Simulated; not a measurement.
Th: pressure against volume scale

Results calculated with an electronic-structure code, not measured. Periodic Kohn-Sham DFT of a crystal at fixed atoms, scaled to volume_scale times the given cell; pressure positive in compression, energy less spherical unpolarised free atoms, largest_vzz the field gradient of largest size among the nuclei.

The cell before it is scaled or strained (space group Im-3m, No. 229):
```
Th
1.0
     -2.0550     2.0550     2.0550
      2.0550    -2.0550     2.0550
      2.0550     2.0550    -2.0550
Th
1
Direct
  0.00000 0.00000 0.00000
```

Settings of every row: method frozen-core PAW; functional PBE; relativity scalar; k mesh 11x11x11; filling fermi-dirac; smearing width 0.03 eV; wave cutoff 420 eV; paw set soft_2.

Atom start moment: 0 on all atoms.

Limits: no spin-orbit coupling on heavy atoms.

```csv
row,volume scale,V (Å³/atom),pressure (GPa)
1,0.9405,32.648,0.213
2,0.97,33.672,-1.63
3,1,34.713,?
4,1.03,35.755,-4.666
5,1.06,36.796,-5.891
```

Question: what pressure should row 3 give?

Worked fit of pressure. Take u = (V_r/V)^(2/3) − 1 with V_r = 34.713 Å³ an atom, which is twice the finite (Eulerian) strain; such expansions in the strain, on which the Birch-Murnaghan equation of state is built, carry the rest volume and the bulk modulus. The shown rows have u = 0.04173, 0.02051, -0.01952, -0.0381. Least squares give pressure = −3.2558 + 75.796 × u + 174.94 × u² GPa; a straight line predicts inner rows, each left out in turn, worse (root mean square 0.16 against 0.0063 GPa). The rows lie off it by 0.001, -0.002, 0.003, -0.001. The pressure vanishes at u = 0.0394, or V = 32.76 Å³ an atom, and there the bulk modulus at fixed shape and fractions is B = −V dP/dV = (2/3)(1 + u) dP/du = 62.1 GPa. The withheld row has u = 0, so the fit gives −3.2558 + 75.796 × (0) + 174.94 × (0)² = -3.256 GPa.

The calculation gave -3.257 GPa. The fit lies 0.001 GPa (0.016 % of the column's range) above it, one unit of the last digit.

Cost: 5 timed runs behind this needed 2.2 to 6.5 s of wall time each (median 2.3 s), on one thread (processor not recorded). The program was a development build.
